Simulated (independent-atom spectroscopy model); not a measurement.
Photoelectron survey of NaYO₂

Material: NaYO₂, density 4.387 g/cm³ (from a cell in the Crystallography Open Database). Peak areas are calculated for a homogeneous solid (computed cross sections, dipole angular factors, TPP-2M paths, tabulated binding energies of the elements, no chemical shifts). The TPP-2M gap parameter is set to 0, which shortens the paths if the solid is an insulator. At this photon energy non-dipole terms are ignored and TPP-2M is extrapolated. Listed are full shells bound by more than 14 eV, with kinetic energy above 150 eV and area above 1 % of the strongest (a doublet is listed only if both partners pass the cuts on binding and kinetic energy, and then whole if its stronger partner passes 1 %); Auger lines and the 2s levels of N, O and F are left out, and shallow levels are bands in real solids.

Conditions: photon energy 5414.7 eV, 54.7° between source and analyser.

```csv
binding energy (eV),assignment,relative intensity
23.1,Y 4p3/2,2.5
24.4,Y 4p1/2,1.4
43.8,Y 4s,2.7
63.5,Na 2s,1.4
155.8,Y 3d5/2,3.7
157.7,Y 3d3/2,2.6
298.8,Y 3p3/2,19.4
310.6,Y 3p1/2,10.7
392.0,Y 3s,16.2
532.0,O 1s,12.7
1070.8,Na 1s,21.0
2080.0,Y 2p3/2,100.0
2156.0,Y 2p1/2,54.0
2373.0,Y 2s,60.1
```

**Question.** How do the shares of the listed intensity compare with the atomic fractions?

**Answer.** Y: 88.6 % of the intensity, 25.0 % of the atoms; Na: 7.2 % of the intensity, 25.0 % of the atoms; O: 4.1 % of the intensity, 50.0 % of the atoms. Subshell cross sections and mean free paths differ from peak to peak.
